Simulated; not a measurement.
MnPt under changes of volume

One of the cells (14.656 Å³/atom); the others are scaled copies at fixed shape and fractional positions:

```xyz
2
Lattice="2.8300 0.0000 0.0000 0.0000 2.8300 0.0000 0.0000 0.0000 3.6600" Properties=species:S:1:pos:R:3 pbc="T T T"
Pt    1.4150    1.4150    1.8300
Mn    0.0000    0.0000    0.0000
```

* Program: an electronic-structure code
* Functional: r2SCAN
* Potentials or basis: built-in PAW
* Cutoff: 500 eV (not typed: the program's choice for these potentials)
* k mesh: 9 × 9 × 7
* Occupations: fermi-dirac, width 0.05 eV
* Spin: collinear spin, ferromagnetic start
* Starting moments: [0.0, 4.0] μB

```csv
volume (Å³/atom),energy over the lowest point (meV/atom),pressure (GPa),moment (μB per cell)
13.777,66.67,19.1,4.36
14.070,36.76,13.6,4.37
14.363,16.36,8.7,4.39
14.656,4.42,4.4,4.41
14.949,0.00,0.5,4.42
15.243,2.23,-2.9,4.43
15.536,?,?,?
```

Q: What does the run at 15.536 Å³/atom give?

A: Energy over the lowest point 10.35 meV/atom; pressure -5.9 GPa; moment 4.45 μB per cell.

Worked out: A Birch-Murnaghan fit of order 3 (a polynomial in V^(-2/3)) to the other rows has its minimum at 14.99 Å³/atom with B0 = V·E''(V) = 183 GPa and B' = 5.1 at fixed shape and positions, which overstates the stiffness. It gives 10.39 meV/atom at 15.536 Å³/atom, against the run's 10.35, and -dE/dV = -5.9 GPa, against -5.9. A straight line through the other rows of the moment, of slope 0.0507 μB per Å³/atom, extrapolates to 4.45 μB, against the run's 4.45.

Energies are extrapolated to zero smearing.

Caveats: the magnetic or orbital state may not be the lowest; the PAW data sets come from PBE, with cores solved anew for the run's functional, which leaves a small shift of forces and pressure.

Run times: 7 timed runs behind this (r2SCAN single point; inputs of 2 atoms) took 11 to 17 s of wall time each (median 14 s), on 2 threads of AMD EPYC (Zen 3). Launch command: `dft run input.yaml --threads 2 --pin off --max-ram 5632MiB --backend cpu --events-out ev --progress --plain --runs-dir out`. The hosts were shared, so the times are rough. The program was a development build.
